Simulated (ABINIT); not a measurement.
A run of ABINIT 10.8.3 (patched build):

Contents of run.abi:

```
# Datasets
ndtset 2

# Pseudopotentials
pp_dirpath "./"
pseudos "Pd.GGA_PBE-JTH.xml, Ti.GGA_PBE-JTH.xml"

# Structure
acell 3*1.0
rprim
     6.0014022232     0.0000000000     0.0000000000
     0.0000000000     6.0014022232     0.0000000000
     0.0000000000     0.0000000000     6.0014022232
ntypat 2
znucl 46 22
natom 2
typat 1 2
chkprim 0
chksymtnons 0
tolsym 1.0e-6
xred
            0.0            0.0            0.0
            1/2            1/2            1/2

# Plane-wave basis
ecut 22.0
pawecutdg 44.0
ecutsm 0.5

# Exchange and correlation
ixc 11

# SCF cycle
nstep 80

# Output
iomode 3
prteig 0
prtebands 0
prtwf 0

# Dataset 1: electrons
kptopt1 1
ngkpt1 6 6 6
nshiftk1 1
shiftk1 0.0 0.0 0.0
nband1 19
occopt1 3
tsmear1 0.2 eV
tolvrs1 1.0e-10
prtden1 1

# Dataset 2: positron in the electrons' density
positron2 1
ixcpositron2 11
getden2 1
kptopt2 0
nkpt2 1
kpt2 0.0 0.0 0.0
nband2 1
occopt2 2
occ2 1.0
posocc2 1.0
toldfe2 1.0e-7
nline2 10
nnsclo2 2
optforces2 0
optstress2 0
prtden2 0
```

Potentials or basis: JTH PAW PBE v2.0.

Run with:

```console
$ abinit run.abi > log 2>&1
```

Hardware: 1 thread of Arm Neoverse V1, with other jobs on the host.

**Question.** Estimate the wall time of this run.

**Answer.** It took 26 s on 1 thread of Arm Neoverse V1 (shared host), peak memory 0.1 GiB. Counts: scf iterations 32, mpi ranks 1, k points 20, bands 19, plane waves 1081.
